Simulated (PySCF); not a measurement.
A run of PySCF 2.14.0 is set up as follows.

The input run.py:

```python
import json
import numpy as np
from pyscf.pbc import gto, scf, dft, df

cell = gto.Cell()
cell.a = '''
  1.6688130158    0.9634896439    6.3284135830
 -1.6688130158    0.9634896439    6.3284135830
  0.0000000000   -1.9269792878    6.3284135830'''
cell.atom = '''
Ta   0.0000000000    0.0000000000    3.1657697198
S    0.0000000000    0.0000000000    7.9442967215
S    0.0000000000    0.0000000000   11.0457095128'''
cell.unit = 'A'
cell.basis = {'S': 'DZVP-MOLOPT-SR-GTH-q6', 'Ta': 'DZVP-MOLOPT-SR-GTH-q13'}
cell.pseudo = {'S': 'GTH-PBE-q6', 'Ta': 'GTH-PBE-q13'}
cell.ke_cutoff = 88  # hartree
cell.exp_to_discard = 0.02
cell.precision = 1e-08
cell.space_group_symmetry = True
cell.symmorphic = False
cell.max_memory = 5880  # MB
cell.verbose = 4
cell.build()

res = {}
kpts = cell.make_kpts([10, 10, 10], space_group_symmetry=True, time_reversal_symmetry=True)
cell.space_group_symmetry = False  # the mesh holds the operations; no search on the supercells of the integral code
mf = dft.KRKS(cell, kpts, xc='pbesol')
mf = mf.multigrid_numint()
mf = mf.smearing(sigma=0.00183747, method='fermi')  # hartree
mf.conv_tol = 1e-07
mf.max_cycle = 60

mf.kernel()
res.update(converged=bool(mf.converged), e_tot=mf.e_tot, nelec=cell.nelectron, nao=cell.nao, mesh=list(map(int, cell.mesh)), a=cell.lattice_vectors().tolist(), coords=cell.atom_coords().tolist(),
           mo_energy=[np.real(x).tolist() for x in mf.mo_energy], mo_occ=[np.real(x).tolist() for x in mf.mo_occ])
res.update(e_free=mf.e_free, e_zero=mf.e_zero)
res.update(kpts=kpts.kpts_scaled_ibz.tolist(), weights=kpts.weights_ibz.tolist())
res['parts'] = {k: float(np.real(v)) for k, v in mf.scf_summary.items() if np.isscalar(v)}
json.dump(res, open('results.json', 'w'))
if not mf.converged:
    raise SystemExit('SCF not converged')

print('levels (eV)')
for i, kp in enumerate(res['kpts'][:40]):
    print('k %7.4f %7.4f %7.4f  ' % tuple(kp), ' '.join('%.3f' % (x * 27.211386) for x in res['mo_energy'][i][:18]))

mf = mf.to_khf()  # unfold to the whole mesh
kpts = mf.kpts
# Mulliken populations
dm, s = np.asarray(mf.make_rdm1()), np.asarray(mf.get_ovlp())
sites = cell.aoslice_by_atom()[:, 2:]
tot = np.einsum('kij,kji->i', dm, s).real / len(kpts)
res['mulliken'] = [cell.atom_charge(i) - tot[a0:a1].sum() for i, (a0, a1) in enumerate(sites)]
print('Mulliken charges', np.round(res['mulliken'], 5))

# density of states, Gaussians of 0.15 eV
e = np.asarray(mf.mo_energy).real.reshape(1, -1) * 27.211386
ef = mf.get_fermi()
ef = np.max(ef) * 27.211386
x = np.arange(-15, 10.01, 0.1) + round(ef, 1)
dos = np.exp(-((x[:, None, None] - e) / 0.15) ** 2 / 2).sum(-1).T / (0.15 * np.sqrt(2 * np.pi) * len(kpts)) * 2
res.update(dos_e=x.tolist(), dos=dos.tolist())
for a, b in zip(x[::5], dos.T[::5]):
    print('%8.2f' % a, ' '.join('%9.4f' % y for y in b))

# density on a uniform mesh
grids = dft.gen_grid.UniformGrids(cell)
grids.mesh = [35, 35, 35]
grids.build()
ni = dft.numint.KNumInt()
rho = [ni.get_rho(cell, x, grids, kpts) for x in [dm]]
np.save('rho.npy', np.reshape(rho, (-1, *grids.mesh)))
res['done'] = True
json.dump(res, open('results.json', 'w'))
```

Potentials or basis: DZVP-MOLOPT-SR/GTH-PBE (potentials made for PBE).

The run is started by

```sh
$ OMP_NUM_THREADS=4 python -u run.py > log
```

(1) Estimate the Mulliken charges.

(2) Predict the band gap on the k mesh.

Results:

(1) Ta -0.68; S +0.34 e.

(2) none (metal or under the smearing width).

Caveat: the basis of atomic orbitals isn't converged, which shifts pressures, moduli and gaps.

Time and hardware: the PySCF run behind this (3 atoms in its input) took 33 min of wall time on 4 threads of Intel Xeon 6975P-C (Granite Rapids). The host was shared with other jobs, which can slow a run.
